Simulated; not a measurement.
# Self-consistent run of NiS

The task is one self-consistent run of NiS. System: NiS, the deposited crystal structure (space group P6_3/mmc); the cell holds 4 atoms. Source: COD entry 1010435, which need not be the ambient phase.

Computed with an electronic-structure code (DFT PBE+U, PAW, plane waves, scalar-relativistic, unless a step's input says otherwise).

**What is known from experiment.**

NiS, hexagonal NiAs-type phase

Q: Which phase is meant, and what is its c axis?
A: The NiAs-type form (P6₃/mmc), which is metastable at room temperature, where millerite is the stable form. A value quoted from earlier work gives c = 5.351 Å at room temperature, in the metallic state [1]. Cooling into the antiferromagnetic state lengthens c by about 1% [2], so a calculation for that state should not be judged against the room-temperature cell.

Q: When does the metal become a nonmetal?
A: At 246 K in polycrystalline Ni₀.₉₉₅S and 161 K in Ni₀.₉₈S [2]. Nickel vacancies lower the transition sharply; the two compositions were themselves estimated from these temperatures, using an earlier diagram [2]. Antiferromagnetic order sets in at the transition, according to earlier work cited there [2].

Q: How large is the gap?
A: Below the transition, the optical conductivity of both vacancy-containing samples has its onset near 0.15 eV, with a small Drude-like rise remaining at lower energy [2]. This is an onset read from the spectrum, not the gap of a stoichiometric crystal. The source treats it as a charge-transfer gap [2].

Q: Where do the valence and conduction states lie?
A: In the metallic phase, X-ray photoemission from polycrystalline NiS shows mainly Ni 3d states about 1.3 eV below the Fermi level, S 3p states near 4 eV and a further structure near 7 eV that the source's band calculation lacks [1]. Inverse photoemission places an empty e_g peak about 0.7 eV above the Fermi level [1]. Resolution is about 0.8 eV [1].

Q: And the core levels?
A: The Ni 2p₃/₂ and 2p₁/₂ binding energies are 853.4 and 870.7 eV, both with pronounced satellites [1]. These energies include relaxation around the core hole, which ground-state eigenvalues omit.

Sources

[1] "Electronic structure of NiS_{1-x}Se_x" (2000, arXiv:cond-mat/0004254)
[2] "Optical study of the metal-nonmetal transition in NiS" (1998, arXiv:cond-mat/9811329)

The runs below aren't set against these values.

## Step 1: Starting point

It takes space group P6_3/mmc (No. 194, hexagonal). Conventional cell: a = 3.420 Å, b = 3.420 Å, c = 5.300 Å, α = 90.00°, β = 90.00°, γ = 120.00°. Around Ni (site symmetry -3m) lie 6 S at 2.38 Å and 2 Ni at 2.65 Å. Around S (site symmetry -6m2) lie 6 Ni at 2.38 Å.

Structure file:

```cif
data_structure
_symmetry_space_group_name_H-M 'P6_3/mmc'
_symmetry_Int_Tables_number 194
_cell_length_a 3.4200
_cell_length_b 3.4200
_cell_length_c 5.3000
_cell_angle_alpha 90.000
_cell_angle_beta 90.000
_cell_angle_gamma 120.000
_cell_volume 53.69
loop_
_atom_site_label
_atom_site_type_symbol
_atom_site_symmetry_multiplicity
_atom_site_Wyckoff_symbol
_atom_site_fract_x
_atom_site_fract_y
_atom_site_fract_z
_atom_site_occupancy
Ni1 Ni 2 a 0.00000 0.00000 0.00000 1
S1 S 2 c 0.33333 0.66667 0.25000 1
```

Atoms are counted from 1 in the order of input.yaml (S4 and so on).

The search for lower states is off throughout, and inputs that name a mixer don't switch to direct minimisation unless they say so. Spin is collinear, with starting moments Ni1 2.00, Ni2 -2.00 μB. β is the mixing step of the charge; the magnetisation has a step of its own, which the program sets unless it is named.

## Step 2: Running it

input.yaml reads:

```yaml
crystal:
  lattice:
    - [3.42000135, 0.0, 0.0]
    - [-1.71000068, 2.96180805, 0.0]
    - [0.0, 0.0, 5.3]
  atoms:
    - { symbol: Ni, position: [0.0, 0.0, 0.0], spin: 2.0 }
    - { symbol: Ni, position: [0.0, 0.0, 0.5], spin: -2.0 }
    - { symbol: S, position: [0.33333333, 0.66666667, 0.25] }
    - { symbol: S, position: [0.66666667, 0.33333333, 0.75] }
magnetization:
  spin_polarized: true
hamiltonian:
  xc: pbe
  pseudopotentials: { kind: paw }
  hubbard: { sites: [{ species: Ni, l: d, u_eff: 6.2 }] }
basis:
  ecutwfc: 420
kpoints:
  mp_grid: { grid: [8, 8, 5] }
scf:
  occupations: { method: fermi_dirac, width: 0.02 }
  lower_state_search: "off"
  n_extra_bands: 0
  max_iter: 50
output:
  forces: true
  stress: true
```

Log:

```text
Error: inconsistent input (scf.n_extra_bands, scf.occupations.method): n_bands = 24 leaves no empty band above the 24 bands per channel that the deck's 48 electrons occupy, and the occupations search for the Fermi level (a smearing at a finite width, or tetrahedra): a level found among occupied bands alone can fill a metal as an insulator; raise scf.n_extra_bands until at least 25 bands are solved (omitted, it auto-derives to 32) (see scf.n_extra_bands in the input reference)
```

Run time: 0.23 s. Hardware: 2 threads, shared host; peak memory 0.09 GiB.

## Step 3: What went wrong

The program refused this input, so nothing ran. Its message: inconsistent input (scf.n_extra_bands, scf.occupations.method): n_bands = 24 leaves no empty band above the 24 bands per channel that the deck's 48 electrons occupy, and the occupations search for the Fermi level (a smearing at a finite width, or tetrahedra): a level found among occupied bands alone can fill a metal as an insulator [...]

Remedies tried next, one at a time: 12 bands beyond the filled ones; back to the default settings.

## Step 4: 12 bands beyond the filled ones

Changes to input.yaml since step 2:

```diff
@@ -23,3 +23,3 @@
   lower_state_search: "off"
-  n_extra_bands: 0
+  n_extra_bands: 12
   max_iter: 50
```

Log, shortened:

```text
Ni: projections on atomic orbitals take those of the free atom [Ne] 3s2 3p6 3d8 4s2, of charge +0.00 (hamiltonian.pseudopotentials.projection_atoms); the dataset's partial waves leave at most 1.6e-6 of an orbital's norm unspanned inside its sphere
S: projections on atomic orbitals take those of the free atom [Ne] 3s2 3p4, of charge +0.00 (hamiltonian.pseudopotentials.projection_atoms); the dataset's partial waves leave at most 1.6e-7 of an orbital's norm unspanned inside its sphere
scf.n_extra_bands = 12 over 24 filled bands (N_el = 48.0): the run solves 36 bands
[...]
Pseudopotentials: kind: paw
Pseudopotential: Ni, paw, valence charge 18, recommended cutoff 420 eV (normal), Ni.paw
Pseudopotential: S, paw, valence charge 6, recommended cutoff 420 eV (normal), S.paw
Functional definition: PBE
[...]
Crystal: 4 atoms, lattice volume = 53.686 Å³
[...]
Magnetization: 0.0000 μB (24.0000 up, 24.0000 down)
Absolute magnetization: 3.0716 μB (∫|ρ↑−ρ↓|, with the PAW one-centre terms)
Spin contamination: 1.6936 ħ² per cell (⟨S²⟩ above its minimum at these occupations)
Per-site moments (μB) at R_I (Å): [(1.352839699640468, 0.9808854559172681), (-1.3528258748066915, 0.9808854559172681), (-5.0709303130121695e-6, 0.9808854559172681), (-5.070930312838107e-6, 0.9808854559172681)]
Free energy (F): -13480.439377 eV
[...]
E sigma→0 (E₀):  -13480.439377 eV
Fermi energy:    13.368689 eV
[...]
--- Forces (eV/Å), atoms counted from 1 ---
  atom   1  Ni     0.00000000     0.00000000     0.00000000
  atom   2  Ni     0.00000000     0.00000000     0.00000000
  atom   3  S      0.00000000     0.00000000    -0.00000024
  atom   4  S     -0.00000000    -0.00000000     0.00000024
[...]
--- Stress (GPa, compression-positive) ---
       14.219069      -0.000000       0.000000
       -0.000000      14.219069      -0.000000
        0.000000      -0.000000      16.877446
  P = ⅓ Tr σ = 15.1052 GPa (151.052 kbar)
Occupation matrices written to <dir>
```

It took 16 s on 2 threads of an x86-64 CPU, shared host; peak memory 0.48 GiB.

This works: 12 iterations, antiferromagnetic, site moments Ni1 1.35, Ni2 -1.35 μB, total 0.00 μB per cell, a gap of 1.24 eV on the k-mesh.

## Step 5: Back to the default settings

Changes to input.yaml since step 2:

```diff
@@ -23,4 +23,2 @@
   lower_state_search: "off"
-  n_extra_bands: 0
-  max_iter: 50
 output:
```

Its history (converged in 13 iterations):

```
iteration  Harris–Foulkes energy + 13479 (eV)  largest residual (eV)  M (μB)  ∫|m| (μB)
        1                              0.9431               1.21e+01    0.00       1.63
        2                              0.8694               2.25e+00    0.00       2.58
        3                             -0.0055               1.29e+00    0.00       2.52
        4                             -2.1091               4.87e+00    0.00       3.09
        5                             -1.3742               4.05e-01    0.00       2.93
        6                             -1.4159               1.24e-01    0.00       2.98
        7                             -1.4383               1.68e-02    0.00       3.04
        8                             -1.4394               1.31e-03    0.00       3.06
        9                             -1.4394               1.74e-04    0.00       3.07
       10                             -1.4394               4.21e-06    0.00       3.07
       11                             -1.4394               3.22e-06    0.00       3.07
       12                             -1.4394               4.22e-07    0.00       3.07
       13                             -1.4394               1.02e-08    0.00       3.07
```

Wall time 25 s (2 threads of an x86-64 CPU, shared host); peak memory 0.46 GiB.

Converged in 13 iterations, antiferromagnetic, site moments Ni1 1.35, Ni2 -1.35 μB, total 0.00 μB per cell, a gap of 1.24 eV on the k-mesh. Against step 4: the same free energy.

## Step 6: All tries on one scale

Decimal logarithm of the largest residual (eV) by iteration, counted through all cycles of a run:

```
iteration  step 4  step 5
        1     1.1     1.1
        2     0.4     0.4
        3     0.1     0.1
        4     0.7     0.7
        5    -0.4    -0.4
        6    -1.2    -0.9
        8    -2.8    -2.9
        9    -3.9    -3.8
       10    -5.3    -5.4
       11    -5.4    -5.5
       12    -7.2    -6.4
       13       -    -8.0
```

## Step 7: Summary of results

| quantity | value |
| --- | --- |
| first try | input refused |
| step 4: 12 bands beyond the filled ones | converged in 12 iterations |
| step 5: the default settings | converged in 13 iterations |
| state reached in step 4 | antiferromagnetic, site moments Ni1 1.35, Ni2 -1.35 μB, total 0.00 μB per cell, a gap of 1.24 eV on the k-mesh |
| largest force there | 0.000 eV/Å |

In words: 2 of 2 changes make it converge; “12 bands beyond the filled ones” does so in 12 iterations, and none in fewer.
